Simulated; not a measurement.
ZnS (P6_3mc): LDA against PBEsol and r²SCAN

```xyz
4
Lattice="3.7382 0.0000 0.0000 -1.8691 3.2374 0.0000 0.0000 0.0000 6.1430" Properties=species:S:1:pos:R:3 pbc="T T T"
Zn    0.0000    2.1583    0.0343
Zn    1.8691    1.0791    3.1059
S     0.0000    2.1583    2.3307
S     1.8691    1.0791    5.4022
```

This cell (18.59 Å³ an atom) was relaxed by PAW under LDA, and each functional gets its own cell relaxed so. Quantity: elastic moduli (Hill averages, relaxed ions; θ_D from sound speeds over directions).

Runs: (1) LDA, all-electron LAPW, scalar-relativistic; k mesh 8×8×4, strains of ±0.008, fixed occupations, basis error target 1 meV/atom. (2) PBEsol, all-electron LAPW, scalar-relativistic; k mesh 8×8×4, strains of ±0.008, fixed occupations, basis error target 1 meV/atom. (3) r²SCAN, all-electron LAPW, scalar-relativistic; k mesh 6×6×4, strains of ±0.008, fixed occupations, basis error target 1 meV/atom.

Under LDA: B = 86.1 GPa, G = 36.7 GPa, C11 = 138 GPa, C33 = 164 GPa, C44 = 30.6 GPa, ν = 0.313, θ_D = 363 K.

Question: Which way does PBEsol move the volume, and by how much?

Answer: a = 3.782, c = 6.209 Å, 19.22 Å³ an atom: 3.4 % larger.

Question: What does PBEsol give for these quantities?

Answer: 

```
quantity       LDA    PBEsol  change
       B  86.1 GPa  78.5 GPa    -9 %
       G  36.7 GPa  34.2 GPa    -7 %
     C11   138 GPa   126 GPa    -8 %
     C33   164 GPa   150 GPa    -9 %
     C44  30.6 GPa  28.6 GPa    -6 %
       ν     0.313     0.310    -1 %
     θ_D     363 K     353 K    -3 %
```

Question: Which way does r²SCAN move the volume, and by how much?

Answer: a = 3.806, c = 6.247 Å, 19.59 Å³ an atom: 5.4 % larger.

Question: What does r²SCAN give for these quantities?

Answer: 

```tsv
quantity	LDA	r²SCAN	change
B	86.1 GPa	78.4 GPa	-9 %
G	36.7 GPa	35.3 GPa	-4 %
C11	138 GPa	128 GPa	-7 %
C33	164 GPa	152 GPa	-8 %
C44	30.6 GPa	29.6 GPa	-3 %
ν	0.313	0.304	-3 %
θ_D	363 K	359 K	-1 %
```

Keep in mind: constants at zero field, no piezoelectric stiffening; wurtzite ZnS is metastable at ambient conditions.

Wall times with 4 atoms in the input: r2SCAN elastic-constant run, 16 min on 2 threads of Arm Neoverse V1; LDA elastic-constant run, 19 min on 2 threads of Arm Neoverse V2; PBEsol elastic-constant run, 20 min on 2 threads of Arm Neoverse V1. Launch command: `dft run input.yaml --threads 2 --pin off --max-ram 5120MiB --backend cpu --events-out ev --progress --plain --runs-dir out`. Each time covers all that its run computed. The hosts were shared, so the times are rough. The program was a development build.
